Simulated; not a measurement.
# NaNiO2 (C2/m): magnetic orders compared

The task here is to estimate one member of a computed series from the others.

Method: DFT PBE+U (U_eff = 6.2 eV on Ni 3d), scalar-relativistic, plane waves, PAW.

### Starting point

The structure is monoclinic, space group C2/m (No. 12). The conventional cell has a = 5.437 Å, b = 2.920 Å, c = 5.666 Å, α = 90.00°, β = 111.02°, γ = 90.00°. Around Na (site symmetry 2/m) lie 6 O at 2.36 to 2.39 Å. Ni (site symmetry 2/m) has 6 O at 1.95 to 2.22 Å as nearest neighbours. O (site symmetry m) is surrounded by 3 Ni at 1.95 to 2.22 Å and 3 Na at 2.36 to 2.39 Å.

Cell or atoms stand a little off a more symmetric structure (R-3m at a tolerance of 0.3 Å), so results at this geometry aren't those of that ideal crystal.

Structure file:

```cif
data_structure
_symmetry_space_group_name_H-M 'P 1'
_symmetry_Int_Tables_number 1
_cell_length_a 3.0859
_cell_length_b 3.0859
_cell_length_c 5.6658
_cell_angle_alpha 108.424
_cell_angle_beta 108.424
_cell_angle_gamma 56.474
_cell_volume 41.98
loop_
_atom_site_label
_atom_site_type_symbol
_atom_site_fract_x
_atom_site_fract_y
_atom_site_fract_z
_atom_site_occupancy
Na1 Na 0.50000 0.50000 0.50000 1
Ni1 Ni 0.00000 0.00000 0.00000 1
O1 O 0.28576 0.28576 0.80158 1
O2 O 0.71424 0.71424 0.19842 1
```

An earlier run at PBE+U (U_eff = 6.2 eV on Ni 3d) left this cell at 10.496 Å³/atom and 0.02 GPa (12×12×6 mesh).

Set-up of the first run:

Input file input.yaml:

```yaml
crystal:
  lattice:
    - [-2.7186351353, 1.4599876984, 0.0090860598]
    - [-2.7186351353, -1.4599876984, 0.0090860598]
    - [1.407608953, 0.0, 10.5727593849]
  atoms:
    - { symbol: Na, position: [-0.25, -0.25, 0.25] }
    - { symbol: Ni, position: [0.0, 0.0, 0.0], spin: 3.0 }
    - { symbol: O, position: [0.1150307938, 0.1150307938, 0.4007877811] }
    - { symbol: O, position: [-0.6150307938, -0.6150307938, 0.0992122189] }
    - { symbol: Na, position: [0.25, 0.25, 0.75] }
    - { symbol: Ni, position: [0.5, 0.5, 0.5], spin: 3.0 }
    - { symbol: O, position: [0.6150307938, 0.6150307938, 0.9007877811] }
    - { symbol: O, position: [-0.1150307938, -0.1150307938, 0.5992122189] }
basis:
  ecutwfc: 420
  ecutrho_ratio: 4
kpoints:
  mp_grid: { grid: [5, 5, 2] }
hamiltonian:
  xc: pbe
  hubbard: { sites: [{ species: Ni, l: d, u_eff: 6.2 }] }
scf:
  occupations: { method: gaussian, width: 0.05 }
output:
  forces: true
  stress: true
  eigenvalues: true
  populations: true
  hubbard: { sites: [{ species: Ni, l: d }] }
magnetization:
  spin_polarized: true
```

Started as:

```
$ dft run input.yaml --threads 8 --pin off --max-ram 22528MiB --backend cpu --events-out ev --progress --plain --runs-dir out
```

Steps of the session up to this table: Coarse mesh, to find the state of the open shells; Ferromagnetic, larger cell; Antiferromagnetic, propagation vector (0, 0, 1/2); Antiferromagnetic, propagation vector (1, 0, 0); Antiferromagnetic, propagation vector (1, 0, 1/2); Antiferromagnetic, propagation vector (1/2, 1/2, 0); Antiferromagnetic, propagation vector (1/2, 1/2, 1/2).

One of the session's tables, all rows but one given; the rest of the session is left out.

| order | above the lowest (meV/atom) | largest moment (μB) | pressure (GPa) | gap on the mesh (eV) |
| --- | --- | --- | --- | --- |
| ferromagnetic | 0.1 | 1.25 | 0.0 | 0.00 |
| antiferromagnetic, propagation vector (0, 0, 1/2) | 0.7 | 1.24 | -0.1 | 0.12 |
| antiferromagnetic, propagation vector (1, 0, 0) | 0.0 | 1.24 | -0.1 | 0.26 |
| antiferromagnetic, propagation vector (1, 0, 1/2) | ? | ? | ? | ? |
| antiferromagnetic, propagation vector (1/2, 1/2, 0) | 4.9 | 1.20 | -0.6 | 0.23 |
| antiferromagnetic, propagation vector (1/2, 1/2, 1/2) | 4.4 | 1.20 | -0.6 | 0.19 |

**Question.** Estimate the row for antiferromagnetic, propagation vector (1, 0, 1/2).

**Answer.** above the lowest (meV/atom): 0.4; largest moment (μB): 1.24; pressure (GPa): -0.2; gap on the mesh (eV): 0.29. In the column «above the lowest (meV/atom)» it lies between ferromagnetic (0.1) and antiferromagnetic, propagation vector (0, 0, 1/2) (0.7).

The first row is the run of the earlier session that started with parallel moments (-2114.5802 eV/atom).

Caveats from the session: Only these orders were tried, at zero temperature; the one found in experiment may not be among them. Warnings in the runs' records: given moment on shells, filled band counts differ across k points.

Wall time of the runs, where recorded: PBE+U single point (20 runs, 8 atoms), 5.1 to 18 s each; PBE+U fixed-volume relaxation (4 atoms), 25 s; PBE+U cell relaxation (8 atoms), 3.2 min. They ran on 8 threads of Arm Neoverse N1. The times give a sense of scale, and aren't a controlled comparison. The hosts were shared, so the times are rough. The program was a development build.
